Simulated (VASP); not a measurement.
# BaSnF4 (P4/nmm) in VASP: a series of runs

Aim: see how the results for BaSnF4 move with the level of theory and the settings. Levels: PBE, PBE+D3(BJ). Tasks: relaxation of cell and atoms.

Program: VASP 6.6.1. These are calculated values, not measurements. Logs are shortened: lines on timing, memory, paths and dates and some standing lists are left out, and cuts for length are marked.

## 1. The crystal as given

Symmetry: P4/nmm, No. 129, tetragonal system. Conventional cell: a = 4.358 Å, b = 4.358 Å, c = 10.958 Å, α = 90.00°, β = 90.00°, γ = 90.00°. Ba (site symmetry 4mm) is surrounded by 8 F at 2.64 to 2.98 Å. Around Sn (site symmetry 4mm) lie 5 F at 2.12 to 2.28 Å. Around F (site symmetry 2mm) lie 2 Sn at 2.28 Å. Around F (site symmetry -4m2) lie 4 Ba at 2.64 Å and 4 F at 3.01 Å. F (site symmetry 4mm) is surrounded by 1 Sn at 2.12 Å.

The cell comes from a database or a generator and needn't be the stable form of this composition.

## 2. Relaxation of cell and atoms, PBE

Contents of INCAR:

```
SYSTEM = BaSnF4
PREC     = Accurate       ! precision mode
ENCUT    = 300            ! plane-wave cutoff, eV
EDIFF    = 1E-7           ! SCF threshold, eV
ISMEAR   = 0              ! smearing method
SIGMA    = 0.03           ! smearing width, eV
LREAL    = .False.        ! projectors in reciprocal space
LASPH    = .True.         ! aspherical terms in the spheres
NELM     = 80             ! most SCF steps
ALGO     = Normal         ! electronic algorithm
ISIF     = 3              ! what is computed and relaxed
LWAVE    = .False.        ! write WAVECAR
LCHARG   = .False.        ! write CHGCAR
GGA      = PE             ! functional
IBRION   = 2              ! ionic algorithm
NSW      = 90             ! ionic steps
EDIFFG   = -0.005         ! ionic threshold
```

Contents of KPOINTS:

```
Automatic mesh
0
Gamma
  3 3 2
  0 0 0
```

Contents of POSCAR:

```
BaSnF4                                  
1.0
    4.3575163410      0.0000000000     -0.0000000000
    0.0000000000      4.3575163410     -0.0000000000
    0.0000000000     -0.0000000000     10.9584469708
  Ba              Sn              F             
     2     2     8
Direct
     0.0000000000000000    0.5000000000000000    0.6368494765427153
     0.5000000000000000    1.0000000000000000    0.3631505234572847
     0.0000000000000000    0.5000000000000000    0.1169054100683563
     0.5000000000000000    0.0000000000000000    0.8830945899316439
     0.0000000000000000    0.0000000000000000    0.8229417350686629
     0.5000000000000000    0.5000000000000000    0.8229417350686629
     0.5000000000000000    0.5000000000000000    0.1770582649313370
     0.0000000000000000    1.0000000000000000    0.1770582649313370
     0.0000000000000000    1.0000000000000000    0.5000000000000000
     0.5000000000000000    0.5000000000000000    0.5000000000000000
     1.0000000000000000    0.5000000000000000    0.3101822403627543
     0.5000000000000000    0.0000000000000000    0.6898177596372459
```

Potentials or basis: VASP PAW PBE potentials, release 64 (Ba_sv, Sn_d, F_s).

Started as:

```bash
cat potpaw_PBE.64/Ba_sv/POTCAR potpaw_PBE.64/Sn_d/POTCAR potpaw_PBE.64/F_s/POTCAR > POTCAR
mpirun -np 4 vasp_std > vasp.out
```

OUTCAR:

```text
SYSTEM = BaSnF4
   PREC = Accurate
   ENCUT = 300
   EDIFF = 1E-7
   ISMEAR = 0
   LREAL = .False.
   LASPH = .True.
   NELM = 80
   ISIF = 3
   GGA = PE
   IBRION = 2
   NSW = 90
   EDIFFG = -0.005

 ion  position               nearest neighbor table
   1  0.000  0.500  0.637-   9 2.64  10 2.64   9 2.64  10 2.64   5 2.98   5 2.98   6 2.98   6 2.98
                            12 3.14  12 3.14  12 3.14  12 3.14   4 4.10   4 4.10   4 4.10   4 4.10
   2  0.500  0.000  0.363-   9 2.64  10 2.64  10 2.64   9 2.64   7 2.98   7 2.98   8 2.98   8 2.98
                            11 3.14  11 3.14  11 3.14  11 3.14   3 4.10   3 4.10   3 4.10   3 4.10
   3  0.000  0.500  0.117-  11 2.12   8 2.28   7 2.28   8 2.28   7 2.28   2 4.10   2 4.10   2 4.10
                             2 4.10
   4  0.500  0.000  0.883-  12 2.12   6 2.28   5 2.28   6 2.28   5 2.28   1 4.10   1 4.10   1 4.10
                             1 4.10
   5  0.000  0.000  0.823-   4 2.28   4 2.28   1 2.98   1 2.98
   6  0.500  0.500  0.823-   4 2.28   4 2.28   1 2.98   1 2.98
   7  0.500  0.500  0.177-   3 2.28   3 2.28   2 2.98   2 2.98
   8  0.000  0.000  0.177-   3 2.28   3 2.28   2 2.98   2 2.98
   9  0.000  0.000  0.500-   1 2.64   2 2.64   1 2.64   2 2.64
  10  0.500  0.500  0.500-   1 2.64   2 2.64   2 2.64   1 2.64
  11  0.000  0.500  0.310-   3 2.12   2 3.14   2 3.14   2 3.14   2 3.14
  12  0.500  0.000  0.690-   4 2.12   1 3.14   1 3.14   1 3.14   1 3.14

  LATTYP: Found a simple tetragonal cell.
 ALAT       =     4.3575163410
 C/A-ratio  =     2.5148378373

  Lattice vectors:

 A1 = (   4.3575163410,   0.0000000000,   0.0000000000)
 A2 = (   0.0000000000,   4.3575163410,   0.0000000000)
 A3 = (   0.0000000000,   0.0000000000,  10.9584469708)

Analysis of symmetry for initial positions (statically):
=====================================================================
 Subroutine PRICEL returns:
 Original cell was already a primitive cell.

 Routine SETGRP: Setting up the symmetry group for a
 simple tetragonal supercell.

 Subroutine GETGRP returns: Found 16 space group operations
 (whereof  8 operations were pure point group operations)
 out of a pool of 16 trial point group operations.

The static configuration has the point symmetry D_2d.
 The point group associated with its full space group is D_4h.

Analysis of symmetry for dynamics (positions and initial velocities):
=====================================================================
 Subroutine PRICEL returns:
 Original cell was already a primitive cell.

 Routine SETGRP: Setting up the symmetry group for a
 simple tetragonal supercell.

 Subroutine GETGRP returns: Found 16 space group operations
 (whereof  8 operations were pure point group operations)
 out of a pool of 16 trial point group operations.

The dynamic configuration has the point symmetry D_2d.
 The point group associated with its full space group is D_4h.

 Subroutine INISYM returns: Found 16 space group operations
 (whereof  8 operations are pure point group operations),
 and found     1 'primitive' translations

----------------------------------------------------------------------------------------

                                     Primitive cell

  volume of cell :     208.0784

  direct lattice vectors                    reciprocal lattice vectors
     4.357516341  0.000000000  0.000000000     0.229488526  0.000000000  0.000000000
     0.000000000  4.357516341  0.000000000     0.000000000  0.229488526  0.000000000
     0.000000000  0.000000000 10.958446971     0.000000000  0.000000000  0.091253807

  length of vectors
     4.357516341  4.357516341 10.958446971     0.229488526  0.229488526  0.091253807

  position of ions in fractional coordinates (direct lattice)
     0.000000000  0.500000000  0.636849477
     0.500000000  0.000000000  0.363150523
     0.000000000  0.500000000  0.116905410
     0.500000000  0.000000000  0.883094590
     0.000000000  0.000000000  0.822941735
     0.500000000  0.500000000  0.822941735
     0.500000000  0.500000000  0.177058265
[... 53 lines left out ...]
   IMIX   =      4    mixing-type and parameters
     AMIX     =   0.40;   BMIX     =  1.00
     AMIX_MAG =   1.60;   BMIX_MAG =  1.00
  volume/ion in A,a.u.               =      17.34       117.02
  Fermi-wavevector in a.u.,A,eV,Ry     =   1.299203  2.455137 22.965651  1.687928
  Thomas-Fermi vector in A             =   2.430482
   LORBIT       =      0    0 simple, 1 ext, 2 COOP (PROOUT), +10 PAW based schemes
   GGA     = PE    functional components
   LHFCALC =     F    Hartree Fock is set to
   AEXX    =    0.0000 exact exchange contribution
   IVDW    =     0    specifies the selected vdW correction
   LEPSILON=     F    determine dielectric tensor
   LRPA    =     F    only Hartree local field effects (RPA)
 conjugate gradient relaxation of ions
 non-spin polarized calculation
 Gauss-broadening in eV      SIGMA  =   0.03
  energy-cutoff  :      300.00
  volume of cell :      208.08
 maximum number of plane-waves:      2471
 NGX is ok and might be reduce to    28
   NGX = 13   NGY = 13   NGZ = 31

--------------------------------------- Ionic step        1  -------------------------------------------

 number of electron     103.9999970 magnetization

 Free energy of the ion-electron system (eV)
  ---------------------------------------------------
  ext. energy  EPLUGINS =         0.00000000
  ---------------------------------------------------
  free energy    TOTEN  =       -62.84352234 eV

  energy without entropy =      -62.84352234  energy(sigma->0) =      -62.84352234

------------------------ aborting loop because EDIFF is reached ----------------------------------------

  FORCE on cell =-STRESS in cart. coord.  units (eV):
  Direction    XX          YY          ZZ          XY          YZ          ZX
  --------------------------------------------------------------------------------------
  -------------------------------------------------------------------------------------
  Total        0.1765793      0.1765793     -0.7068435      0.0000000      0.0000000      0.0000000
  in kB        1.3596378      1.3596378     -5.4426046      0.0000000      0.0000000      0.0000000
  external PRESSURE =      -0.9077763 kB  Pullay stress =       0.0000000 kB
[... 119 lines left out ...]
  FREE ENERGIE OF THE ION-ELECTRON SYSTEM (eV)
  ---------------------------------------------------
  free  energy   TOTEN  =       -62.8457039268 eV

  energy  without entropy=      -62.8457039268  energy(sigma->0) =      -62.84570393

[... ionic steps 4 to 24 ...]

--------------------------------------- Ionic step       25  -------------------------------------------

 number of electron     104.0000058 magnetization

------------------------ aborting loop because EDIFF is reached ----------------------------------------

  FORCE on cell =-STRESS in cart. coord.  units (eV):
  Direction    XX          YY          ZZ          XY          YZ          ZX
  --------------------------------------------------------------------------------------
  -------------------------------------------------------------------------------------
  Total       -0.0315663     -0.0315663      0.0561902      0.0000000      0.0000000      0.0000000
  in kB       -0.2441087     -0.2441087      0.4345304      0.0000000      0.0000000      0.0000000
  external PRESSURE =      -0.0178956 kB  Pullay stress =       0.0000000 kB
[... 77 lines left out ...]
  energy  without entropy=      -62.8480227858  energy(sigma->0) =      -62.84802279

--------------------------------------- Ionic step       27  -------------------------------------------

 number of electron     104.0000061 magnetization

 Free energy of the ion-electron system (eV)
  ---------------------------------------------------
  ext. energy  EPLUGINS =         0.00000000
  ---------------------------------------------------
  free energy    TOTEN  =       -62.84804842 eV

  energy without entropy =      -62.84804842  energy(sigma->0) =      -62.84804842

 E-fermi :   1.8647     XC(G=0):  -9.4480

 val. band max:        1.6784618623   @ k =   0.3333   0.3333   0.0000
 cond. band min:       5.6458455174   @ k =   0.3333   0.3333   0.0000
 fundamental gap:      3.9673836551
 Fermi energy:         1.8647020517

 k-point     1 :       0.0000    0.0000    0.0000
  band No.  band energies     occupation
      1     -23.4034      2.00000
      2     -23.2363      2.00000
      3     -20.6204      2.00000
      4     -20.6082      2.00000
      5     -20.5026      2.00000
      6     -20.4912      2.00000
[... 430 lines left out ...]
  FREE ENERGIE OF THE ION-ELECTRON SYSTEM (eV)
  ---------------------------------------------------
  free  energy   TOTEN  =       -62.8480484228 eV

  energy  without entropy=      -62.8480484228  energy(sigma->0) =      -62.84804842

 reached required accuracy - stopping structural energy minimisation
```

Run time: 98 s. Hardware: 4 MPI ranks of Intel Xeon 6975P-C (Granite Rapids), shared host; peak memory 0.14 GiB.

The run converged, but some of its settings lie outside the range that counts as converged, so its numbers aren't taken as properties of the crystal.

Results:

```yaml
Free_energy: -62.8480 eV
Relaxed_volume: 17.27 Å³/atom
Relaxed_cell: a = 4.374 Å, b = 4.374 Å, c = 10.831 Å, α = 90.00°, β = 90.00°, γ = 90.00°
Space_group_after_relaxing_to_0.05_Å: P4/nmm (No. 129)
Energy_gained_by_relaxing: 0.4 meV/atom
Ionic_steps: 27
Largest_force_after_relaxing: 0.003 eV/Å
Band_gap_on_the_k_mesh: 3.97 eV, direct
```

Caveat: the k mesh is coarse (spacing up to 0.48 Å⁻¹), so the values aren't converged; the cutoff is under 1.25 times the usual one of these potentials, so pressure, stress and relaxed cells hold a basis-set (Pulay) error; spin-orbit coupling is left out, which moves the levels of the heavy elements; an odd mesh through Γ misses points on the zone boundary, where band edges often lie.

## 3. Relaxation of cell and atoms, PBE+D3(BJ)

This run uses another cell than the first one, of 17.46 Å³/atom, 1.007 times its volume.

Contents of INCAR:

```
SYSTEM = BaSnF4
ALGO = Normal
EDIFF = 1E-6
EDIFFG = -0.01
ENCUT = 600
GGA = PE
IBRION = 2
ISIF = 3
ISMEAR = 0
IVDW = 12
KPAR = 4
LASPH = .TRUE.
LCHARG = .FALSE.
LREAL = .FALSE.
LWAVE = .FALSE.
NELM = 80
NSW = 90
PREC = Accurate
SIGMA = 0.03
```

Contents of KPOINTS:

```
k-points
0
G
  6 6 4
  0 0 0
```

Contents of POSCAR:

```
BaSnF4
1.0
    4.3335836100      0.0000000000      0.0000000000
    0.0000000000      4.3335836100      0.0000000000
    0.0000000000      0.0000000000     11.1542676900
Ba Sn F
2 2 8
Direct
    0.0000000000      0.5000000000      0.6349261300
    0.5000000000      0.0000000000      0.3650738700
    0.0000000000      0.5000000000      0.1260748100
    0.5000000000      0.0000000000      0.8739251900
    0.0000000000      0.0000000000      0.8143339100
    0.5000000000      0.5000000000      0.8143339100
    0.5000000000      0.5000000000      0.1856660900
    0.0000000000      0.0000000000      0.1856660900
    0.0000000000      0.0000000000      0.5000000000
    0.5000000000      0.5000000000      0.5000000000
    0.0000000000      0.5000000000      0.3128287600
    0.5000000000      0.0000000000      0.6871712400
```

Potentials or basis: VASP PAW PBE potentials, release 64 (Ba_sv, Sn_d, F).

Started as:

```bash
cat potpaw_PBE.64/Ba_sv/POTCAR potpaw_PBE.64/Sn_d/POTCAR potpaw_PBE.64/F/POTCAR > POTCAR
mpirun -np 4 vasp_std > vasp.out
```

It took 39 min on 4 MPI ranks of Intel Xeon Platinum 8488C (Sapphire Rapids), shared host; peak memory 0.64 GiB.

It converged, with:

* Free energy: -64.6694 eV
* Relaxed volume: 17.54 Å³/atom
* Relaxed cell: a = 4.408 Å, b = 4.408 Å, c = 10.829 Å, α = 90.00°, β = 90.00°, γ = 90.00°
* Space group after relaxing (to 0.05 Å): P4/nmm (No. 129)
* Energy gained by relaxing: 4.8 meV/atom
* Ionic steps: 27
* Pressure after relaxing: 0.0 GPa
* Largest force after relaxing: 0.004 eV/Å
* Band gap on the k mesh: 3.51 eV, indirect (least direct gap 3.54 eV)
* Dispersion energy per atom: -0.143 eV

Forces in eV/Å, atoms in the order of the input:
```
Ba   0.000  0.000 -0.003
Ba   0.000  0.000  0.003
Sn   0.000  0.000  0.004
Sn   0.000  0.000 -0.004
F    0.000  0.000  0.001
F    0.000  0.000  0.001
F    0.000  0.000 -0.001
F    0.000  0.000 -0.001
F    0.000  0.000  0.000
F    0.000  0.000  0.000
F    0.000  0.000 -0.002
F    0.000  0.000  0.002
```

Step by step:
```csv
step,energy change (eV),largest force (eV/Å),pressure (GPa),volume (Å³)
1,0.0000,0.4529,1.78,209.48
2,-0.0189,0.4939,-0.73,215.41
3,-0.0292,0.1582,0.16,213.14
4,-0.0376,0.0955,0.01,214.33
5,-0.0410,0.0886,-0.14,215.60
6,-0.0410,0.0957,-0.15,215.72
7,-0.0433,0.0641,-0.12,215.41
8,-0.0472,0.0382,-0.06,214.48
9,-0.0475,0.0700,-0.02,214.07
10,-0.0498,0.0646,0.04,213.58
11,-0.0511,0.1781,0.21,212.30
12,-0.0514,0.1428,0.16,212.70
13,-0.0524,0.0522,-0.03,212.73
14,-0.0525,0.0353,-0.07,212.74
15,-0.0528,0.0361,-0.06,212.59
16,-0.0535,0.0361,0.00,212.13
17,-0.0542,0.0483,0.10,211.22
18,-0.0546,0.0459,0.09,211.20
19,-0.0555,0.0397,0.07,211.13
20,-0.0569,0.0286,0.01,211.00
21,-0.0572,0.0500,-0.07,210.74
22,-0.0574,0.0340,-0.03,210.83
23,-0.0576,0.0349,-0.08,210.60
24,-0.0576,0.0152,-0.07,210.68
25,-0.0576,0.0199,-0.07,210.67
26,-0.0576,0.0184,0.08,210.15
27,-0.0577,0.0038,-0.01,210.46
```

Final structure:
```
CELL_PARAMETERS angstrom
4.40847 0.00000 0.00000
0.00000 4.40847 0.00000
0.00000 0.00000 10.82927
ATOMIC_POSITIONS crystal
Ba 0.00000 0.50000 0.63635
Ba 0.50000 0.00000 0.36365
Sn 0.00000 0.50000 0.11791
Sn 0.50000 0.00000 0.88209
F 0.00000 0.00000 0.82314
F 0.50000 0.50000 0.82314
F 0.50000 0.50000 0.17686
F 0.00000 0.00000 0.17686
F 0.00000 0.00000 0.50000
F 0.50000 0.50000 0.50000
F 0.00000 0.50000 0.31207
F 0.50000 0.00000 0.68793
```

Levels at points of the mesh, in eV from the valence-band top:
```
           k point  band 49  band 50  band 51  band 52  band 53  band 54  band 55  band 56
(0.00, 0.00, 0.00)    -1.77    -1.77    -1.37    -0.39     4.88     5.67     5.67     5.68
(0.50, 0.00, 0.00)    -1.95    -1.95    -0.45    -0.45     4.53     4.53     6.70     6.70
(0.50, 0.50, 0.00)    -1.93    -1.93    -0.03    -0.03     3.51     3.51     5.99     5.99
(0.00, 0.00, 0.50)    -1.77    -1.77    -1.16    -0.53     4.93     5.32     5.67     5.67
(0.50, 0.00, 0.50)    -1.95    -1.95    -0.44    -0.44     4.47     4.47     6.70     6.70
(0.50, 0.50, 0.50)    -1.96    -1.96    -0.03    -0.03     3.53     3.53     5.81     5.81
```

Caveat: spin-orbit coupling is left out, which moves the levels of the heavy elements.

## 4. Relaxation of cell and atoms, PBE+D3(BJ)

This run uses another cell than the first one, of 17.54 Å³/atom, 1.011 times its volume.

Edit INCAR of step 3 so:

```diff
@@ -2,4 +2,4 @@
 ALGO = Normal
-EDIFF = 1E-6
-EDIFFG = -0.01
+EDIFF = 1E-7
+EDIFFG = -0.005
 ENCUT = 600
```

KPOINTS is that of step 3.

Contents of POSCAR:

```
BaSnF4                                  
1.0
    4.4084692351     -0.0000000000     -0.0000000000
   -0.0000000000      4.4084692351     -0.0000000000
    0.0000000000      0.0000000000     10.8292712177
  Ba              Sn              F             
     2     2     8
Direct
     0.0000000000000000    0.5000000000000000    0.6363494127596012
     0.5000000000000000    0.0000000000000000    0.3636505872403989
     0.0000000000000000    0.5000000000000000    0.1179061833094803
     0.5000000000000000    0.0000000000000000    0.8820938166905197
     0.0000000000000000    0.0000000000000000    0.8231405372951115
     0.5000000000000000    0.5000000000000000    0.8231405372951115
     0.5000000000000000    0.5000000000000000    0.1768594627048879
     0.0000000000000000    0.0000000000000000    0.1768594627048879
     0.0000000000000000    0.0000000000000000    0.5000000000000000
     0.5000000000000000    0.5000000000000000    0.5000000000000000
     0.0000000000000000    0.5000000000000000    0.3120672165078255
     0.5000000000000000    0.0000000000000000    0.6879327834921742
```

Started as:

```bash
cat potpaw_PBE.64/Ba_sv/POTCAR potpaw_PBE.64/Sn_d/POTCAR potpaw_PBE.64/F/POTCAR > POTCAR
mpirun -np 4 vasp_std > vasp.out
```

Wall time 3.1 min (4 MPI ranks of Intel Xeon Platinum 8488C (Sapphire Rapids), shared host); peak memory 0.6 GiB.

It converged, with:

```
Free energy                  : -64.6710 eV
Pressure after relaxing      : 0.0 GPa
Largest force after relaxing : 0.004 eV/Å
Band gap on the k mesh       : 3.51 eV, indirect (least direct gap 3.54 eV)
Dispersion energy per atom   : -0.143 eV
```

Forces in eV/Å, atoms in the order of the input:
```
Ba   0.000  0.000 -0.003
Ba   0.000  0.000  0.003
Sn   0.000  0.000  0.004
Sn   0.000  0.000 -0.004
F    0.000  0.000  0.001
F    0.000  0.000  0.001
F    0.000  0.000 -0.001
F    0.000  0.000 -0.001
F    0.000  0.000  0.000
F    0.000  0.000  0.000
F    0.000  0.000 -0.002
F    0.000  0.000  0.002
```

Final structure:
```
CELL_PARAMETERS angstrom
4.40847 0.00000 0.00000
0.00000 4.40847 0.00000
0.00000 0.00000 10.82927
ATOMIC_POSITIONS crystal
Ba 0.00000 0.50000 0.63635
Ba 0.50000 0.00000 0.36365
Sn 0.00000 0.50000 0.11791
Sn 0.50000 0.00000 0.88209
F 0.00000 0.00000 0.82314
F 0.50000 0.50000 0.82314
F 0.50000 0.50000 0.17686
F 0.00000 0.00000 0.17686
F 0.00000 0.00000 0.50000
F 0.50000 0.50000 0.50000
F 0.00000 0.50000 0.31207
F 0.50000 0.00000 0.68793
```

Levels at points of the mesh, in eV from the valence-band top:
```
           k point  band 49  band 50  band 51  band 52  band 53  band 54  band 55  band 56
(0.00, 0.00, 0.00)    -1.77    -1.77    -1.37    -0.39     4.88     5.67     5.67     5.68
(0.50, 0.00, 0.00)    -1.95    -1.95    -0.45    -0.45     4.53     4.53     6.70     6.70
(0.50, 0.50, 0.00)    -1.93    -1.93    -0.03    -0.03     3.51     3.51     5.99     5.99
(0.00, 0.00, 0.50)    -1.77    -1.77    -1.16    -0.53     4.93     5.32     5.67     5.67
(0.50, 0.00, 0.50)    -1.95    -1.95    -0.44    -0.44     4.47     4.47     6.70     6.70
(0.50, 0.50, 0.50)    -1.96    -1.96    -0.03    -0.03     3.53     3.53     5.81     5.81
```

Caveat: the relaxation stopped at its first step, so nothing moved; spin-orbit coupling is left out, which moves the levels of the heavy elements.
